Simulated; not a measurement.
Input and command of a plane-wave DFT calculation:

```yaml
crystal:
  lattice:
    - [4.9393879902, 0.0, 0.0]
    - [0.0, 4.9393879902, 0.0]
    - [0.0, 0.0, 2.8650214527]
  atoms:
    - { symbol: Nb, position: [0.0, 0.0, 0.0] }
    - { symbol: Nb, position: [0.5, 0.5, 0.5] }
    - { symbol: O, position: [0.2873707732, 0.2873707732, 0.0] }
    - { symbol: O, position: [0.7126292268, 0.7126292268, 0.0] }
    - { symbol: O, position: [0.7873707732, 0.2126292268, 0.5] }
    - { symbol: O, position: [0.2126292268, 0.7873707732, 0.5] }
basis:
  ecutwfc: 420
kpoints:
  mp_grid: { grid: [8, 8, 12] }
hamiltonian:
  xc: pbesol
scf:
  occupations: { method: gaussian, width: 0.1 }
output:
  forces: true
  stress: true
  eigenvalues: true
relax:
  adjacent_minimum: "off"
  f_tol: 0.01
  max_steps: 60
  cell: { stress_tol: 0.1 }
```

```bash
dft run input.yaml --threads 1 --pin off --max-ram 2560MiB --backend cpu --events-out ev --progress --plain --runs-dir out
```

Processor: Arm Neoverse V2, 1 thread, on a host shared with other jobs.

Q: Estimate time, memory and problem size.

A: About 61 s on 1 thread of Arm Neoverse V2, on a shared host, peak memory 0.45 GiB. It solves 31 bands at 105 k points (the mesh reduced by the symmetry that the task leaves, which can be less than the crystal's) with about 1373 plane waves (on the last cell), in 26 SCF iterations over 6 ionic steps.
